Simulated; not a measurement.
Runs of the program on Mo. It takes space group Im-3m (No. 229, cubic). The conventional cell has a = 3.168 Å, b = 3.168 Å, c = 3.168 Å, α = 90.00°, β = 90.00°, γ = 90.00°. Mo (site symmetry m-3m) is surrounded by 8 Mo at 2.74 Å.

```csv
task,level,potentials or basis,spin,U,fixed moment (μB),cell,k mesh,cutoff (eV),smearing,start of the occupations,double counting,hubbard projectors,optics k mesh,broadening,basis error allowed,gap on the mesh (eV),pressure (GPa),moment (μB)
projected density of states,LDA,"all-electron LAPW, relativistic spinors","SOC, no magnetisation",-,-,cell strained at random at fixed volume,9 × 9 × 9,254,fermi-dirac 0.05 eV,-,-,-,-,-,0.001 eV/atom,-,-13.9,-
single point,PBEsol+U,"all-electron LAPW, relativistic spinors","non-collinear, ferromagnetic start, SOC",Mo d U = 4 eV,-,cell strained at random at fixed volume,9 × 9 × 9,275,fermi-dirac 0.1 eV,auto,fll,ortho-atomic,-,-,0.0005 eV/atom,none,-5.1,0.00
elastic constants,LDA+U,"all-electron LAPW, scalar-relativistic","collinear, ferromagnetic start",Mo d U = 6 eV,-,as given,9 × 9 × 9,264,gaussian 0.1 eV,random,amf,atomic,-,-,0.001 eV/atom,none,(a),0.00
density of states,PBE exchange only,"all-electron LAPW, relativistic spinors","non-collinear, ferromagnetic start, SOC",-,-,cell strained at random at fixed volume,9 × 9 × 9,258,fermi-dirac 0.1 eV,-,-,-,-,-,0.001 eV/atom,none,23.6,0.00
single point,r2SCAN+D4+U,"all-electron LAPW, scalar-relativistic",off,Mo d U = 4 eV,-,as given,12 × 12 × 12,267,gaussian 0.1 eV,auto,fll,ortho-atomic,-,-,0.0005 eV/atom,none,-2.0,-
```

Problem. Fill in the values left out.

Solution. (a) -7.4.

Caveats: the k mesh is thin for a metal, which can move the energy by tens of meV per atom (some runs); U is the effective U less J, on atomic orbitals that reach past the spheres (some runs); the U is typed as a test and isn't derived for this compound (some runs); the starting moments weren't kept (some runs); the cell is more than 3 GPa from zero pressure, which shifts response properties (some runs); elastic constants of metals need much finer meshes, so these are rough (some runs); U without spin polarisation on a metal has little footing (some runs).

A k mesh can miss the band edges, and rows without SOC leave out spin-orbit coupling on Mo.

A gap of «none» marks a metal or a gap under the smearing width.

Runs at the PBE level aren't shown here.

Timing: 5 timed runs behind this took 7.1 s to 4 min of wall time each (median 2.5 min), on one thread of AMD EPYC 9R45 (Zen 5) or Intel Xeon 6975P-C (Granite Rapids). Of these: r2SCAN+D4+U single point, 7.1 s; LDA+U elastic-constant run, 31 s; PBEsol+U single point with spin-orbit coupling, 4 min. Launch command: `dft run input.yaml --threads 1 --pin off --max-ram 2560MiB --backend cpu --events-out ev --progress --plain --runs-dir out`. Each time covers all that its run computed. The hosts were shared, and the program was a development build.
